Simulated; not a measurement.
Crystal: CuO (Tenorite).

```
Cu O
1.0
     2.34465   -1.71340    0.00000
     2.34465    1.71340    0.00000
    -0.86055    0.00000    5.05944
Cu O
2 2
Cartesian
  0.7420 -0.8457 2.5297
  1.1723 0.8457 0.0000
  1.6421 0.2841 3.8133
  2.0724 -0.2841 1.2836
```

```yaml
Program: an electronic-structure code
Task: relaxation of cell and atoms
Functional: PBEsol
Potentials_or_basis: built-in PAW
Cutoff: "420 eV (not typed: the program's choice for these potentials)"
k_mesh: 10 × 10 × 5
Occupations: fermi-dirac, width 0.05 eV
Spin: no spin polarisation
Hubbard_terms: Cu d U = 5.3 eV
```

At the start: volume 10.16 Å³/atom.

Q: Where does the relaxation end?

A: It ends after 26 steps and the volume is 10.86 Å³/atom (+6.8 %); space group Cccm (No. 66, to 0.05 Å).

Step by step:
| step | energy change (eV) | largest force (eV/Å) | volume (Å³) |
| --- | --- | --- | --- |
| 1 | 0.0000 | 0.7951 | 40.65 |
| 2 | -0.0292 | 0.6016 | 40.90 |
| 3 | -0.0725 | 0.1139 | 41.22 |
| 4 | -0.0764 | 0.0130 | 42.10 |
| 5 | -0.0794 | 0.0053 | 41.93 |
| 6 | -0.0790 | 0.0006 | 42.05 |
| 7 | -0.0791 | 0.0000 | 42.05 |
| 8 | -0.0968 | 0.0014 | 42.05 |
| 9 | -0.1028 | 0.0052 | 42.55 |
| 10 | -0.1025 | 0.0140 | 42.98 |
| 11 | -0.1030 | 0.0005 | 42.91 |
| 12 | -0.1129 | 0.0002 | 42.91 |
| 13 | -0.1154 | 0.0042 | 43.16 |
| 14 | -0.1152 | 0.0064 | 43.30 |
| 15 | -0.1153 | 0.0014 | 43.27 |
| 16 | -0.1154 | 0.0005 | 43.26 |
| 17 | -0.1194 | 0.0018 | 43.26 |
| 18 | -0.1203 | 0.0012 | 43.35 |
| 19 | -0.1203 | 0.0027 | 43.38 |
| 20 | -0.1215 | 0.0032 | 43.38 |
| 21 | -0.1217 | 0.0027 | 43.43 |
| 22 | -0.1218 | 0.0000 | 43.41 |
| 23 | -0.1221 | 0.0001 | 43.41 |
| 24 | -0.1222 | 0.0003 | 43.42 |
| 25 | -0.1222 | 0.0000 | 43.42 |
| 26 | -0.1224 | 0.0001 | 43.42 |

Final structure:
```xyz
4
Lattice="2.0654 -2.0481 0.1576 2.0654 2.0481 0.1576 -0.4179 0.0000 5.1004" Properties=species:S:1:pos:R:3 pbc="T T T"
Cu    0.7992   -1.0241    2.6366
Cu    1.0082    1.0241    0.0864
O     1.7274    0.0066    3.9905
O     1.9364   -0.0066    1.4404
```

Caveat: the plane-wave basis is chosen anew once the cell has moved, so the energies of steps on either side of that aren't comparable; the pressure holds a Pulay correction of +0.7 GPa for the finite cutoff; the run has no spin polarisation; U without spin polarisation on a metal has little footing; the PAW data sets come from PBE, with cores solved anew for the run's functional, which leaves a small shift of forces and pressure.

The PBEsol+U cell relaxation behind this (4 atoms in its input) took 4.8 min (wall time) on 2 threads of Arm Neoverse V1, with a peak memory of 0.5 GiB. Launch command: `dft run input.yaml --threads 2 --pin off --max-ram 5632MiB --backend cpu --events-out ev --progress --plain --runs-dir out`. The host was shared, so the time is rough. The program was a development build.
